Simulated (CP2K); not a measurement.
K2Te:

```
Te K
1.0
     5.76433    0.00000    0.00000
     2.88217    4.99206    0.00000
     2.88217    1.66402    4.70656
Te K
1 2
Direct
  0.00000 0.00000 0.00000
  0.75000 0.75000 0.75000
  0.25000 0.25000 0.25000
```

Program: CP2K 2026.2. Alike in all runs: task band structure; no spin polarisation; cell as given; k mesh 6 × 6 × 6.

**Question.** Order these runs on this cell by their band gap on the k mesh, lowest first.
A. level LDA; potentials or basis GTH_POTENTIALS Te GTH-PADE-q6, K GTH-PADE-q9; TZVP-MOLOPT-PBE-GTH basis; smearing fermi-dirac 0.01 eV; EPS_DEFAULT 1.0E-9; NGRIDS 5; points a segment of the path (NPOINTS) 8; bands added on the path 6; CUTOFF of the grids 450 Ry
B. level TB-mBJ; potentials or basis POTENTIAL_UZH Te GTH-PBE-q6, K GTH-PBE-q9; TZVP-MOLOPT-PBE-GTH basis; smearing fermi-dirac 0.0259 eV; EPS_DEFAULT 1.0E-9; NGRIDS 4; points a segment of the path (NPOINTS) 6; bands added on the path 2; CUTOFF of the grids 675 Ry
C. level r2SCAN; potentials or basis POTENTIAL_UZH Te GTH-SCAN-q6, K GTH-SCAN-q9; TZVP-MOLOPT-SCAN-GTH basis; smearing fermi-dirac 0.01 eV; EPS_DEFAULT 1.0E-10; NGRIDS 4; points a segment of the path (NPOINTS) 8; bands added on the path 6; CUTOFF of the grids 675 Ry

**Answer.** A (1.97 eV), C (2.56 eV), B (2.74 eV).

Caveats: spin-orbit coupling is left out, which moves the levels of the heavy elements; the basis of atomic orbitals isn't converged, which shifts pressures, moduli and gaps; this is a model potential without an energy functional, so only levels have meaning (some runs).

Wall-clock times with 3 atoms in the input: LDA band structure, 36 s; r2SCAN band structure, 2.2 min; TB-mBJ band structure, 3.3 min. They ran on one thread of Intel Xeon 6975P-C (Granite Rapids). Launch command: `OMP_NUM_THREADS=1 cp2k.psmp -i k2te_bands.inp -o k2te_bands.out`. Each time covers all that its run computed. The hosts were shared, so the times are rough.
